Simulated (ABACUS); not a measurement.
Wanted: the native input for an ABACUS 3.10.1 run.

| Property | Result |
| --- | --- |
| Task | band structure |
| Functional | r2SCAN |
| Potentials or basis | SG15 ONCV 1.2 PBE |
| Cutoff | 1320 eV |
| Density cutoff | 5279 eV |
| Basis | plane waves |
| Occupations | fermi-dirac, width 0.05 eV |
| Spin | no spin polarisation |
| Radial cutoff of the potentials (pseudo_rcut) | 7 bohr |
| Threshold of the eigensolver | 1e-07 Ry |
| Density | read from an earlier self-consistent run |
| Path | G-X-M-G-Z-R-A-Z, X-R, M-A |
| Points for each segment of the path | 6 |
| SCF threshold on the density | 1e-08 |
| Max SCF steps | 100 |
| Eigensolver | dav |
| Mixing | broyden |
| Mixing share | 0.7 |
| Symmetry key | -1 |
| Bands | 40 |

Crystal: BiClO.

```
CELL_PARAMETERS angstrom
3.88551 0.00000 0.00000
0.00000 3.88551 0.00000
0.00000 0.00000 7.34890
ATOMIC_POSITIONS crystal
Bi 0.00000 0.50000 0.67096
Bi 0.50000 0.00000 0.32904
Cl 0.50000 0.00000 0.85280
Cl 0.00000 0.50000 0.14720
O 0.50000 0.50000 0.50000
O 0.00000 0.00000 0.50000
```

These files were run (other wordings do the same):

INPUT

```
INPUT_PARAMETERS
suffix              BiClO
calculation         nscf
basis_type          pw
pseudo_dir          ./
symmetry            -1
dft_functional      MGGA_X_R2SCAN+MGGA_C_R2SCAN
ecutwfc             97.0
pseudo_rcut         7
nspin               1
nbands              40
ks_solver           dav
smearing_method     fd
smearing_sigma      0.00367493
scf_thr             1e-08
scf_nmax            100
mixing_type         broyden
mixing_beta         0.7
mixing_tau          1
init_chg            file
pw_diag_thr         1e-07
out_band            1
kpar                4
```

STRU

```
ATOMIC_SPECIES
Bi 208.9804 Bi_ONCV_PBE-1.2.upf
Cl 35.4500 Cl_ONCV_PBE-1.2.upf
O 15.9990 O_ONCV_PBE-1.2.upf

LATTICE_CONSTANT
1.8897261246

LATTICE_VECTORS
3.8855100000 0.0000000000 0.0000000000
0.0000000000 3.8855100000 0.0000000000
0.0000000000 0.0000000000 7.3489000000

ATOMIC_POSITIONS
Direct

Bi
0.0
2
0.0000000000 0.5000000000 0.6709600000 1 1 1
0.5000000000 0.0000000000 0.3290400000 1 1 1

Cl
0.0
2
0.5000000000 0.0000000000 0.8528000000 1 1 1
0.0000000000 0.5000000000 0.1472000000 1 1 1

O
0.0
2
0.5000000000 0.5000000000 0.5000000000 1 1 1
0.0000000000 0.0000000000 0.5000000000 1 1 1
```

KPT

```
K_POINTS
12
Line
0.00000000 0.00000000 0.00000000 6 // G
0.00000000 0.50000000 0.00000000 6 // X
0.50000000 0.50000000 0.00000000 6 // M
0.00000000 0.00000000 0.00000000 6 // G
0.00000000 0.00000000 0.50000000 6 // Z
0.00000000 0.50000000 0.50000000 6 // R
0.50000000 0.50000000 0.50000000 6 // A
0.00000000 0.00000000 0.50000000 1 // Z
0.00000000 0.50000000 0.00000000 6 // X
0.00000000 0.50000000 0.50000000 1 // R
0.50000000 0.50000000 0.00000000 6 // M
0.50000000 0.50000000 0.50000000 1 // A
```

Potentials or basis: SG15 ONCV 1.2 PBE, plane waves.

Launch:

```console
$ OMP_NUM_THREADS=1 mpirun -np 4 abacus > log
```

Results of the run:

```
Band gap along the path : 2.98 eV, indirect (least direct gap 3.32 eV)
```

Caveat: the density is read from an earlier self-consistent run, whose mesh may be coarse; spin-orbit coupling is left out, which moves the levels of the heavy elements.

Wall time 2 min on 4 MPI ranks on Intel(R) Xeon(R) 6975P-C (Granite Rapids), on a shared host, peak memory 1.4 GiB a rank.
